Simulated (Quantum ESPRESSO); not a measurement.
## SrNbO3 under changes of volume

One of the cells (13.481 Å³/atom); the others are scaled copies at fixed shape and fractional positions:

```
Nb Sr O
1.0
     4.06969    0.00000    0.00000
     0.00000    4.06969    0.00000
     0.00000    0.00000    4.06969
Nb Sr O
1 1 3
Direct
  0.00000 0.00000 0.00000
  0.50000 0.50000 0.50000
  0.50000 0.00000 0.00000
  0.00000 0.00000 0.50000
  0.00000 0.50000 0.00000
```

The cell comes from a database or a generator and needn't be the stable form of this composition.

| Item | Value |
| --- | --- |
| Program | Quantum ESPRESSO 7.5 |
| Functional | PBEsol |
| Potentials or basis | GBRV 1.5 PBEsol |
| Cutoff | 612 eV |
| Density cutoff | 4898 eV |
| k mesh | 7 × 7 × 7 |
| Occupations | fermi-dirac, width 0.05 eV |
| Spin | no spin polarisation |

```csv
volume (Å³/atom),energy over the lowest point (meV/atom),pressure (GPa)
12.672,4.39,4.6
12.942,0.00,0.4
13.211,2.34,-3.4
13.481,10.69,-6.8
13.750,24.41,-9.8
14.020,42.91,-12.5
14.290,?,?
```

What does the run at 14.290 Å³/atom give?

Energy over the lowest point 65.68 meV/atom; pressure -14.9 GPa.

Worked out: A Birch-Murnaghan fit of order 3 (a polynomial in V^(-2/3)) to the other rows has its minimum at 12.98 Å³/atom with B0 = V·E''(V) = 190 GPa and B' = 4.5. It gives 65.71 meV/atom at 14.290 Å³/atom, against the run's 65.68, and -dE/dV = -14.7 GPa, against -14.9.

Energies are extrapolated to zero smearing.

Caveats: an odd number of electrons without spin polarisation forces a metal; a magnetic or distorted state may lie lower.

Time and hardware: 7 timed runs behind this (PBEsol single point; inputs of 5 atoms) took 19 to 22 s of wall time each (median 21 s), on 2 MPI ranks of Arm Neoverse V2. Launch command: `OMP_NUM_THREADS=1 mpirun -n 2 pw.x -nk 2 -in pw.in > pw.out`. The hosts were shared, so the times are rough.
